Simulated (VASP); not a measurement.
Runs of VASP 6.6.1 on TaSe2. Symmetry: P-3m1, No. 164, trigonal system. Conventional cell: a = 3.510 Å, b = 3.510 Å, c = 6.600 Å, α = 90.00°, β = 90.00°, γ = 120.00°. Ta (site symmetry -3m) has 6 Se at 2.60 Å as nearest neighbours. Se (site symmetry 3m) has 3 Ta at 2.60 Å as nearest neighbours. The cell is a database's computed one.

| task | level | spin | cell | k mesh | cutoff (eV) | pressure (GPa) | largest force (eV/Å) |
| --- | --- | --- | --- | --- | --- | --- | --- |
| band structure | BLYP | off | as given | 9 × 9 × 4 | 520 | 6.7 | (a) |
| band structure | PBEsol | SOC, no magnetisation | as given | 7 × 7 × 3 | 520 | -2.3 | (b) |
| relaxation of cell and atoms | revPBE | off | relaxed | 9 × 9 × 4 | 600 | 0.1 | 0.01 |
| band structure | RPBE | off | as given | 9 × 9 × 4 | 520 | 3.6 | 0.42 |

Alike in all rows: potentials or basis VASP PAW PBE potentials, release 64 (Ta_pv, Se); smearing fermi-dirac 0.05 eV.

Estimate the missing entries.

(a) 0.64; (b) 0.10.

Caveats: the PAW data sets were made with another functional, which shifts forces and pressure a little; this functional lacks dispersion, which binds the layers, so the pressure and a relaxed spacing across them are unreliable (some runs); this functional lacks dispersion, which binds the layers, so the pressure and a relaxed spacing across them are unreliable, and here the layers came unbound (some runs).

Runs at the PBE level aren't shown here.

Wall-clock times with 3 atoms in the input: BLYP band structure, 2.4 min; RPBE band structure, 2.6 min; revPBE cell relaxation, 11 min; PBEsol band structure with spin-orbit coupling, 13 min. They ran on one MPI rank of Intel Xeon Platinum 8259CL (Skylake/Cascade Lake). Launch command of the longest: `mpirun -np 1 vasp_ncl > vasp.out`. Each time covers all that its run computed. The hosts were shared with other jobs.
